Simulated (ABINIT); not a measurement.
The system is ScAs.

```
As Sc
1.0
     0.00000    2.73200    2.73200
     2.73200    0.00000    2.73200
     2.73200    2.73200    0.00000
As Sc
1 1
Direct
  0.50000 0.50000 0.50000
  0.00000 0.00000 0.00000
```

Program: ABINIT 10.8.3 (patched build). Alike in all runs: task band structure; cell as given; k mesh 8 × 8 × 8; smearing fermi-dirac 0.05 eV.

Task: Order these runs on this cell by their pressure, lowest first.
A. level revPBE; potentials or basis JTH PAW PBE v2.0; spin SOC, no magnetisation; cutoff (eV) 408; fine-grid cutoff 816.342 eV
B. level rPW86PBE; potentials or basis JTH PAW PBE v2.0; spin off; cutoff (eV) 408; fine-grid cutoff 816.342 eV
C. level LDA-PZ; potentials or basis JTH PAW LDA v2.0; spin SOC, no magnetisation; cutoff (eV) 408; fine-grid cutoff 816.342 eV
D. level SCAN; potentials or basis JTH PAW PBE v2.0; spin off; cutoff (eV) 490; fine-grid cutoff 979.61 eV
E. level AM05; potentials or basis JTH PAW PBE v2.0; spin SOC, no magnetisation; cutoff (eV) 408; fine-grid cutoff 816.342 eV

Result: C (-5.3 GPa), E (-2.6 GPa), D (-0.1 GPa), A (2.7 GPa), B (4.5 GPa).

Caveats: the PAW data sets were made with another functional, which shifts forces and pressure a little (some runs).

Runs at the PBE level aren't shown here.

Cost: 5 timed runs behind this (inputs of 2 atoms) took 1.7 to 7 min of wall time each (median 5.5 min), on one thread of Arm Neoverse V1 or Intel Xeon Platinum 8259CL (Skylake/Cascade Lake). For example: rPW86PBE band structure, 1.7 min; SCAN band structure, 7 min. Launch command: `abinit run.abi > log 2>&1`. The times give a sense of scale, and aren't a controlled comparison. The hosts were shared with other jobs.
